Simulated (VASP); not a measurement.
Crystal: Co2As.

```
CELL_PARAMETERS angstrom
3.91560 0.00000 0.00000
-1.95780 3.39101 0.00000
0.00000 0.00000 2.76050
ATOMIC_POSITIONS crystal
As 0.00000 0.00000 0.50000
Co 0.33333 0.66667 0.50000
Co 0.66667 0.33333 0.00000
```

The cell comes from a database or a generator and needn't be the stable form of this composition.

- Program: VASP 6.6.1
- Task: relaxation of cell and atoms
- Functional: revPBE
- Dispersion: D3(BJ)
- Potentials or basis: VASP PAW PBE potentials, release 64 (As, Co)
- Cutoff: 600 eV
- k mesh: 6 × 6 × 7
- Occupations: fermi-dirac, width 0.05 eV
- Spin: collinear spin, ferromagnetic start
- Starting moments: [0.0, 2.0, 2.0] μB

At the start: pressure -10.1 GPa; volume 12.22 Å³/atom.

Where does the relaxation end?

Over 8 steps the energy falls by 24.2 meV/atom and the volume is 11.51 Å³/atom (-5.8 %); space group P-6m2 (No. 187, to 0.05 Å); moment 1.49 μB per cell.

Step by step:
| step | energy change (eV) | largest force (eV/Å) | pressure (GPa) | volume (Å³) |
| --- | --- | --- | --- | --- |
| 1 | 0.0000 | 0.0000 | -10.08 | 36.65 |
| 2 | 0.0063 | 0.0000 | 13.46 | 32.72 |
| 3 | -0.0682 | 0.0000 | -0.02 | 34.64 |
| 4 | -0.0682 | 0.0000 | 0.16 | 34.60 |
| 5 | -0.0727 | 0.0000 | 0.26 | 34.49 |
| 6 | -0.0727 | 0.0000 | 0.10 | 34.48 |
| 7 | -0.0727 | 0.0000 | 0.17 | 34.48 |
| 8 | -0.0727 | 0.0000 | -0.08 | 34.53 |

Final structure:
```yaml
crystal:
  lattice:
    - [3.85996, 0.00000, 0.00000]
    - [-1.92998, 3.34282, 0.00000]
    - [0.00000, 0.00000, 2.67614]
  atoms:
    - { symbol: As, position: [0.00000, 0.00000, 0.50000] }
    - { symbol: Co, position: [0.33333, 0.66667, 0.50000] }
    - { symbol: Co, position: [0.66667, 0.33333, 0.00000] }
```

Caveat: the PAW data sets were made with another functional, which shifts forces and pressure a little; pairwise dispersion overbinds metals, which lowers pressure and volume.

The revPBE+D3(BJ) cell relaxation behind this (3 atoms in its input) took 2 min (wall time) on one MPI rank of Intel Xeon 6975P-C (Granite Rapids). Launch command: `mpirun -np 1 vasp_std > vasp.out`. The host was shared with other jobs.
